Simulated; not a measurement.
A relaxation computed with an electronic-structure code, from input to last step.

```yaml
crystal:
  lattice:
    - [4.4440017392, -1.6518649596, 0.0]
    - [4.4440017392, 1.6518649596, 0.0]
    - [-3.6822424675, 0.0, 6.6228937678]
  atoms:
    - { symbol: Nb, position: [0.84014981, 0.84014981, 0.79883344] }
    - { symbol: Nb, position: [0.15985019, 0.15985019, 0.20116656] }
    - { symbol: P, position: [0.59729157, 0.59729157, 0.90151873] }
    - { symbol: P, position: [0.40270843, 0.40270843, 0.09848127] }
    - { symbol: P, position: [0.13267672, 0.13267672, 0.52639047] }
    - { symbol: P, position: [0.86732328, 0.86732328, 0.47360953] }
basis:
  ecutwfc: 420
kpoints:
  mp_grid: { grid: [12, 12, 6] }
hamiltonian:
  xc: pbe
scf:
  occupations: { method: gaussian, width: 0.1 }
output:
  forces: true
  stress: true
  eigenvalues: true
relax:
  adjacent_minimum: "off"
  f_tol: 0.01
  max_steps: 40
```

```bash
dft run input.yaml --threads 1 --pin off --max-ram 2560MiB --backend cpu --events-out ev --progress --plain --runs-dir out
```

Theory: DFT PBE, scalar-relativistic, plane waves, PAW.

Of 5 frames 5 are shown, positions in Å and forces in eV/Å; the SCF threshold varies from step to step.

```xyz
6
Lattice="4.4440 -1.6519 0.0000 4.4440 1.6519 0.0000 -3.6822 0.0000 6.6229" Properties=species:S:1:pos:R:3:forces:R:3 pbc="T T T" step=1 free_energy_over_end_meV_per_atom=0.61
Nb    4.5258    0.0000    5.2906   -0.0048    0.0000    0.0530
Nb    0.6800    0.0000    1.3323    0.0048    0.0000   -0.0530
P     1.9891    0.0000    5.9707    0.0293    0.0000   -0.0401
P     3.2166    0.0000    0.6522   -0.0293    0.0000    0.0401
P    -0.7591    0.0000    3.4862    0.2253    0.0000   -0.0008
P     5.9648    0.0000    3.1367   -0.2253    0.0000    0.0008
6
Lattice="4.4440 -1.6519 0.0000 4.4440 1.6519 0.0000 -3.6822 0.0000 6.6229" Properties=species:S:1:pos:R:3:forces:R:3 pbc="T T T" step=2 free_energy_over_end_meV_per_atom=0.20
Nb    4.5255    0.0000    5.2975   -0.0079    0.0000   -0.0758
Nb    0.6803    0.0000    1.3254    0.0079    0.0000    0.0758
P     1.9918    0.0000    5.9632   -0.0223    0.0000    0.0030
P     3.2139    0.0000    0.6597    0.0223    0.0000   -0.0030
P    -0.7528    0.0000    3.4843    0.1459    0.0000    0.0167
P     5.9585    0.0000    3.1386   -0.1459    0.0000   -0.0167
6
Lattice="4.4440 -1.6519 0.0000 4.4440 1.6519 0.0000 -3.6822 0.0000 6.6229" Properties=species:S:1:pos:R:3:forces:R:3 pbc="T T T" step=3 free_energy_over_end_meV_per_atom=0.02
Nb    4.5220    0.0000    5.2966    0.0332    0.0000   -0.0165
Nb    0.6838    0.0000    1.3263   -0.0332    0.0000    0.0165
P     1.9883    0.0000    5.9614   -0.0034    0.0000   -0.0046
P     3.2174    0.0000    0.6615    0.0034    0.0000    0.0046
P    -0.7466    0.0000    3.4823    0.0253    0.0000    0.0181
P     5.9524    0.0000    3.1406   -0.0253    0.0000   -0.0181
6
Lattice="4.4440 -1.6519 0.0000 4.4440 1.6519 0.0000 -3.6822 0.0000 6.6229" Properties=species:S:1:pos:R:3:forces:R:3 pbc="T T T" step=4 free_energy_over_end_meV_per_atom=0.02
Nb    4.5257    0.0000    5.2954   -0.0207    0.0000    0.0220
Nb    0.6801    0.0000    1.3275    0.0207    0.0000   -0.0220
P     1.9898    0.0000    5.9600    0.0038    0.0000    0.0203
P     3.2159    0.0000    0.6629   -0.0038    0.0000   -0.0203
P    -0.7452    0.0000    3.4858   -0.0093    0.0000   -0.0251
P     5.9510    0.0000    3.1371    0.0093    0.0000    0.0251
6
Lattice="4.4440 -1.6519 0.0000 4.4440 1.6519 0.0000 -3.6822 0.0000 6.6229" Properties=species:S:1:pos:R:3:forces:R:3 pbc="T T T" step=5 free_energy_over_end_meV_per_atom=0.00
Nb    4.5243    0.0000    5.2960    0.0005    0.0000   -0.0001
Nb    0.6814    0.0000    1.3269   -0.0005    0.0000    0.0001
P     1.9894    0.0000    5.9616    0.0014    0.0000    0.0017
P     3.2163    0.0000    0.6613   -0.0014    0.0000   -0.0017
P    -0.7456    0.0000    3.4839    0.0014    0.0000   -0.0011
P     5.9513    0.0000    3.1390   -0.0014    0.0000    0.0011
```

It took 4.6 min on 1 thread of Intel(R) Xeon(R) Processor @ 2.70GHz (shared host), peak memory 0.77 GiB.